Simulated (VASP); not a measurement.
# PtS₂: binding of layers in the RPA

PtS₂, P-3m1 (no. 164), 3 atoms in the cell. PBE, RPA total energies; PAW potentials Pt_GW, S_GW (PBE set).

## Input

INCAR.step1:
```
ISMEAR = 0
SIGMA = 0.05
EDIFF = 1E-8
PREC = Accurate
LASPH = True
LREAL = False
LCHARG = False
ENCUT = 300
GGA = PE
LWAVE = True
ALGO = Normal
KPAR = 8
```

INCAR.step2:
```
ISMEAR = 0
SIGMA = 0.05
EDIFF = 1E-8
PREC = Accurate
LASPH = True
LREAL = False
LCHARG = False
ENCUT = 300
GGA = PE
ALGO = Eigenval
NELM = 1
LWAVE = False
PRECFOCK = Fast
LHFCALC = True
AEXX = 1.0
ALDAC = 0.0
AGGAC = 0.0
KPAR = 8
```

INCAR.step3:
```
ISMEAR = 0
SIGMA = 0.05
EDIFF = 1E-8
PREC = Accurate
LASPH = True
LREAL = False
LCHARG = False
ENCUT = 300
GGA = PE
ALGO = ACFDT
NOMEGA = 8
LWAVE = False
PRECFOCK = Fast
ESF_SPLINES = True
```

KPOINTS.step1:
```
k-points
0
Gamma
  8 8 3
```

KPOINTS.step3:
```
k-points
0
Gamma
  5 5 2
```

POSCAR.step1:
```
PtS2
1.0
    3.5432000000      0.0000000000      0.0000000000
   -1.7716000000      3.0685012107      0.0000000000
    0.0000000000      0.0000000000      4.7888000000
Pt S
1 2
Direct
    0.0000000000      0.0000000000      0.0000000000
    0.6666666667      0.3333333333      0.7611494320
    0.3333333333      0.6666666667      0.2388505680
```

POSCAR.step4:
```
PtS2
1.0
    3.5432000000      0.0000000000      0.0000000000
   -1.7716000000      3.0685012107      0.0000000000
    0.0000000000      0.0000000000      4.9388000000
Pt S
1 2
Direct
    0.0000000000      0.0000000000      0.0000000000
    0.6666666667      0.3333333333      0.7684037418
    0.3333333333      0.6666666667      0.2315962582
```

POSCAR.step7:
```
PtS2
1.0
    3.5432000000      0.0000000000      0.0000000000
   -1.7716000000      3.0685012107      0.0000000000
    0.0000000000      0.0000000000      5.0888000000
Pt S
1 2
Direct
    0.0000000000      0.0000000000      0.0000000000
    0.6666666667      0.3333333333      0.7752303883
    0.3333333333      0.6666666667      0.2247696117
```

POSCAR.step10:
```
PtS2
1.0
    3.5432000000      0.0000000000      0.0000000000
   -1.7716000000      3.0685012107      0.0000000000
    0.0000000000      0.0000000000      5.2888000000
Pt S
1 2
Direct
    0.0000000000      0.0000000000      0.0000000000
    0.6666666667      0.3333333333      0.7837302224
    0.3333333333      0.6666666667      0.2162697776
```

POSCAR.step13:
```
PtS2
1.0
    3.5432000000      0.0000000000      0.0000000000
   -1.7716000000      3.0685012107      0.0000000000
    0.0000000000      0.0000000000      5.6388000000
Pt S
1 2
Direct
    0.0000000000      0.0000000000      0.0000000000
    0.6666666667      0.3333333333      0.7971540753
    0.3333333333      0.6666666667      0.2028459247
```

POSCAR.step16:
```
PtS2
1.0
    3.5432000000      0.0000000000      0.0000000000
   -1.7716000000      3.0685012107      0.0000000000
    0.0000000000      0.0000000000      6.2388000000
Pt S
1 2
Direct
    0.0000000000      0.0000000000      0.0000000000
    0.6666666667      0.3333333333      0.8166622427
    0.3333333333      0.6666666667      0.1833377573
```

POSCAR.step19:
```
PtS2
1.0
    3.5432000000      0.0000000000      0.0000000000
   -1.7716000000      3.0685012107      0.0000000000
    0.0000000000      0.0000000000      7.2388000000
Pt S
1 2
Direct
    0.0000000000      0.0000000000      0.0000000000
    0.6666666667      0.3333333333      0.8419893352
    0.3333333333      0.6666666667      0.1580106648
```

Commands (each step's output is kept before the next begins):
```
cat potpaw_PBE.64/Pt_GW/POTCAR potpaw_PBE.64/S_GW/POTCAR > POTCAR
cp INCAR.step1 INCAR
cp KPOINTS.step1 KPOINTS
cp POSCAR.step1 POSCAR
mpirun -np 8 vasp_std > vasp.out
cp INCAR.step2 INCAR
mpirun -np 8 vasp_std > vasp.out
rm WAVECAR CHG
cp INCAR.step3 INCAR
cp KPOINTS.step3 KPOINTS
mpirun -np 8 vasp_std > vasp.out
rm WAVECAR CHG
cp INCAR.step1 INCAR
cp KPOINTS.step1 KPOINTS
cp POSCAR.step4 POSCAR
mpirun -np 8 vasp_std > vasp.out
cp INCAR.step2 INCAR
mpirun -np 8 vasp_std > vasp.out
rm WAVECAR CHG
cp INCAR.step3 INCAR
cp KPOINTS.step3 KPOINTS
mpirun -np 8 vasp_std > vasp.out
rm WAVECAR CHG
cp INCAR.step1 INCAR
cp KPOINTS.step1 KPOINTS
cp POSCAR.step7 POSCAR
mpirun -np 8 vasp_std > vasp.out
cp INCAR.step2 INCAR
mpirun -np 8 vasp_std > vasp.out
rm WAVECAR CHG
cp INCAR.step3 INCAR
cp KPOINTS.step3 KPOINTS
mpirun -np 8 vasp_std > vasp.out
rm WAVECAR CHG
cp INCAR.step1 INCAR
cp KPOINTS.step1 KPOINTS
cp POSCAR.step10 POSCAR
mpirun -np 8 vasp_std > vasp.out
cp INCAR.step2 INCAR
mpirun -np 8 vasp_std > vasp.out
rm WAVECAR CHG
cp INCAR.step3 INCAR
cp KPOINTS.step3 KPOINTS
mpirun -np 8 vasp_std > vasp.out
rm WAVECAR CHG
cp INCAR.step1 INCAR
cp KPOINTS.step1 KPOINTS
cp POSCAR.step13 POSCAR
mpirun -np 8 vasp_std > vasp.out
cp INCAR.step2 INCAR
mpirun -np 8 vasp_std > vasp.out
rm WAVECAR CHG
cp INCAR.step3 INCAR
cp KPOINTS.step3 KPOINTS
mpirun -np 8 vasp_std > vasp.out
rm WAVECAR CHG
cp INCAR.step1 INCAR
cp KPOINTS.step1 KPOINTS
cp POSCAR.step16 POSCAR
mpirun -np 8 vasp_std > vasp.out
cp INCAR.step2 INCAR
mpirun -np 8 vasp_std > vasp.out
rm WAVECAR CHG
cp INCAR.step3 INCAR
cp KPOINTS.step3 KPOINTS
mpirun -np 8 vasp_std > vasp.out
rm WAVECAR CHG
cp INCAR.step1 INCAR
cp KPOINTS.step1 KPOINTS
cp POSCAR.step19 POSCAR
mpirun -np 8 vasp_std > vasp.out
cp INCAR.step2 INCAR
mpirun -np 8 vasp_std > vasp.out
rm WAVECAR CHG
cp INCAR.step3 INCAR
cp KPOINTS.step3 KPOINTS
mpirun -np 8 vasp_std > vasp.out
```

## Result

- RPA: depth below the longest distance (meV/atom): 70
- PBE: depth below the longest distance (meV/atom): 1

Energy from the last point (meV/atom) against distance:

| A, gap between atomic planes | PBE | Exact exchange, no correlation | RPA |
|---|---|---|---|
| 2.501 | 32.3 | 176.9 | -68.7 |
| 2.651 | 22.9 | 133.5 | -69.6 |
| 2.801 | 15.6 | 99.1 | -66.6 |
| 3.001 | 8.9 | 65.6 | -58.8 |
| 3.351 | 2.5 | 30.1 | -47.1 |
| 3.951 | -0.7 | 6.5 | -25.4 |
| 4.951 | 0 | 0 | 0 |

Distance at the minimum: RPA 2.6 Å, PBE 4.0 Å.

Limits: The depth is counted from 5.0 Å, where layers still attract each other, so it's less than the full binding energy; the mesh of the correlation step is only 5×5×2.

VASP 6.6.1 took 2641 s on 8 cores (Intel Xeon Platinum 8259CL @ 2.50GHz (Skylake/Cascade Lake)), a shared host.
